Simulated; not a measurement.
IF5: Quadrupolar parameters

The cell is a computed structure from the Materials Project (it need not be an observed phase), atoms as given.

Space group C2/c (No. 15); a = 14.9207, b = 6.8009, c = 17.9912 Å, β = 93.04°.

| site | Wyckoff | site symmetry | x | y | z |
| --- | --- | --- | --- | --- | --- |
| I1 | 8f | 1 | 0.7147 | 0.8163 | 0.8455 |
| I5 | 8f | 1 | 0.6055 | 0.8110 | 0.5531 |
| I9 | 4e | 2 | 0.5000 | 0.2429 | 0.7500 |
| F11 | 8f | 1 | 0.6725 | 0.9761 | 0.9234 |
| F15 | 8f | 1 | 0.2856 | 0.1741 | 0.9186 |
| F19 | 8f | 1 | 0.2275 | 0.1038 | 0.7783 |
| F21 | 4e | 2 | 0.5000 | 0.4879 | 0.2500 |
| F23 | 8f | 1 | 0.6064 | 0.7128 | 0.1976 |
| F27 | 8f | 1 | 0.5688 | 0.7150 | 0.3399 |
| F31 | 8f | 1 | 0.5595 | 0.4181 | 0.0884 |
| F35 | 8f | 1 | 0.4983 | 0.2034 | 0.9911 |
| F39 | 8f | 1 | 0.1621 | 0.8680 | 0.9900 |
| F43 | 8f | 1 | 0.6972 | 0.2497 | 0.1274 |
| F47 | 8f | 1 | 0.5377 | 0.0815 | 0.1303 |
| F51 | 8f | 1 | 0.6273 | 0.3442 | 0.3779 |
| F55 | 8f | 1 | 0.6179 | 0.0926 | 0.2814 |

One atom of each set is listed; the run and its k-mesh use a cell of 60 atoms with edges of 8.20, 8.20, 17.99 Å.

All values are calculated (DFT, r2SCAN, plane waves and PAW, scalar-relativistic, 500 eV cutoff, Γ-centred 4×4×2 k-points, Fermi–Dirac smearing 0.02 eV), not measured.

Conventions: |V_zz| ≥ |V_yy| ≥ |V_xx|, η = (V_xx − V_yy)/V_zz, C_Q = eQV_zz/h.

I-127: I = 5/2, Q = -688.2 mb. Nuclear quadrupole moments: year-2017 set (Pyykkö).

Question: Which values are expected at the nuclei?

Answer: 

```tsv
site	atoms	first shell	V_xx, V_yy, V_zz (10²¹ V/m²)	η	C_Q (MHz)
I1	4	5 F at 1.82–1.91 Å	25.6, 25.8, -51.4	0.00	855
I5	4	5 F at 1.83–1.91 Å	23.7, 25.6, -49.3	0.04	821
I9	2	5 F at 1.83–1.91 Å	18.46, 31.1, -49.5	0.25	824
F11	4	1 I at 1.91 Å	-7.90, -9.93, 17.83	0.11	–
F15	4	1 I at 1.91 Å	-7.62, -9.91, 17.54	0.13	–
F19	4	1 I at 1.90 Å	-8.36, -9.95, 18.32	0.09	–
F21	2	1 I at 1.83 Å	-11.90, -12.56, 24.5	0.03	–
F23	4	1 I at 1.91 Å	-8.22, -9.70, 17.93	0.08	–
F27	4	1 I at 1.89 Å	-7.54, -10.00, 17.53	0.14	–
F31	4	1 I at 1.83 Å	-12.01, -12.28, 24.3	0.01	–
F35	4	1 I at 1.90 Å	-7.94, -9.69, 17.63	0.10	–
F39	4	1 I at 1.89 Å	-8.04, -9.66, 17.69	0.09	–
F43	4	1 I at 1.91 Å	-8.06, -9.36, 17.41	0.07	–
F47	4	1 I at 1.91 Å	-7.96, -9.54, 17.51	0.09	–
F51	4	1 I at 1.82 Å	-12.24, -12.55, 24.8	0.01	–
F55	4	1 I at 1.90 Å	-7.73, -9.76, 17.49	0.12	–
```

At F11, F15, F19, F21, F23 and F27 and others V_zz points along its bond to I (within 3°) in each case. At I1, I5 and I9 V_zz points towards the open side of its shell (within 3°) in each case.

F has no stable isotope with a ground-state quadrupole moment in the table, so no C_Q is given.

Without spin–orbit coupling the gradients at and beside I can be off by some per cent, at some sites by more. With these PAW files V_zz is typically within 2 to 3 % of all-electron values, but misses above 10 % occur on I.

The run behind this (60 atoms in its input) needed 5.7 min of wall time on 4 threads of Intel Xeon at 2.7 GHz, with a peak memory of 6.6 GiB. The command was `dft run input.yaml --threads 4 --pin off --max-ram 8192MiB --backend cpu --events-out ev --progress --plain --runs-dir out`. The host was shared with other jobs. The program was a development build.
